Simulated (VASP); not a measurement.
Wanted: the native input for a VASP 6.6.1 run.

| Item | Value |
| --- | --- |
| Task | single point |
| Functional | PBEsol |
| Potentials or basis | VASP PAW PBE potentials, release 64 (Si, C) |
| Cutoff | 450 eV |
| k mesh | 2 × 3 × 3 |
| Occupations | gaussian, width 0.03 eV |
| Spin | collinear spin, ferromagnetic start |
| Starting moments | [0.0, 0.0, 0.0, 0.0, 0.0, 0.0, 0.0, 0.0, 0.0, 0.0, 0.0, 0.75, 0.75, 0.75, 0.0, 0.0, 0.0, 0.0, 0.0, 0.75, 0.0, 0.0, 0.0] μB |
| Dq | -1 |
| Further INCAR settings | LREAL = Auto; ALGO = Normal; EDIFF = 1e-05; NBANDS = 67; ISYM = 0; NELECT = 93.0 |

The structure of Si11C12 (a cell with a defect) lies in POSCAR:

```
Si11C12                                 
1.0
    0.0000000000      6.5370000000      6.5370000000
    4.3580000000      0.0000000000      4.3580000000
    4.3580000000      4.3580000000      0.0000000000
  Si              C             
    11    12
Direct
     0.0018439639697458    0.9979965612098149    0.5002950212974976
     0.0017910721763911    0.4980978851507720    0.0006383656385668
     0.0016816957246531    0.4985638855152474    0.5014850497405799
     0.3313434493720818    0.0005442569572435    0.0023644942322182
     0.3336894944863709    0.9996414003867560    0.5011869306276981
     0.3335949516311539    0.4995069810940725    0.0016809060920721
     0.3337087447833337    0.4991731844639653    0.5012365186759048
     0.6725628032716026    0.9968443383508735    0.9988176467920187
     0.6690695385537814    0.9984652739460366    0.5003606217175200
     0.6689935718992588    0.4982665187671366    0.0008342811909781
     0.6689937322671028    0.4981825811268469    0.5003932709589058
     0.0891327321473978    0.1329894131843245    0.1351350579338208
     0.0907628091435442    0.1322120449412107    0.5988536522272271
     0.0907179986800502    0.5964824229180081    0.1350528981608561
     0.0840674578048526    0.6238911785406763    0.6265620837007309
     0.4224620014115352    0.1210773290773651    0.1228665995990006
     0.4170137393007875    0.1237725303469575    0.6278904049911778
     0.4169177691061369    0.6261178597503578    0.1258901836672995
     0.4189483061276987    0.6232348693031320    0.6252895372660847
     0.7288345566399709    0.1354412123259518    0.1375906187825774
     0.7520254853948258    0.1232075100351082    0.6252281313540251
     0.7519019098132240    0.6232845949419206    0.1254895526015290
     0.7510042162945059    0.6242221676662135    0.6266061727517204
```

One way to write it, as run:

INCAR

```
SYSTEM = Si11C12
PREC = Accurate
ENCUT = 450
EDIFF = 1E-5
ISMEAR = 0
SIGMA = 0.03
LREAL = Auto
LASPH = .True.
NELM = 120
ALGO = Normal
ISIF = 2
LWAVE = .False.
LCHARG = .False.
ISPIN = 2
MAGMOM = 0 0 0 0 0 0 0 0 0 0 0 0.75 0.75 0.75 0 0 0 0 0 0.75 0 0 0
LORBIT = 11
GGA = PS
NBANDS = 67
NELECT = 93.0
ISYM = 0
KPAR = 4
```

KPOINTS

```
Automatic mesh
0
Gamma
  2 3 3
  0 0 0
```

Potentials or basis: VASP PAW PBE potentials, release 64 (Si, C).

Command:

```console
$ cat potpaw_PBE.64/Si/POTCAR potpaw_PBE.64/C/POTCAR > POTCAR
$ mpirun -np 4 vasp_std > vasp.out
```

It gave:

```
Largest force                                         : 0.383 eV/Å
Band gap on the k mesh                                : none (metal or under the smearing width)
Net moment                                            : 1.00 μB per cell
Site moments                                          : Si -0.00, +0.01, -0.01; C +0.04, +0.08, +0.00, +0.03, +0.02, +0.23, +0.01 μB
Valence electrons inside the program's atomic spheres : Si 1.72, 1.71, 1.70; C 2.46, 2.55, 2.53, 2.54, 2.49
```

Caveat: the k mesh is coarse (spacing up to 0.42 Å⁻¹), so the values aren't converged; the cell is charged against a uniform background, so pressure and absolute levels hang on convention; the PAW data sets were made with another functional, which shifts forces and pressure a little.

Wall time 2.6 min on 4 MPI ranks on Intel(R) Xeon(R) Platinum 8488C (Sapphire Rapids), with other jobs on the host, peak memory 0.55 GiB a rank.
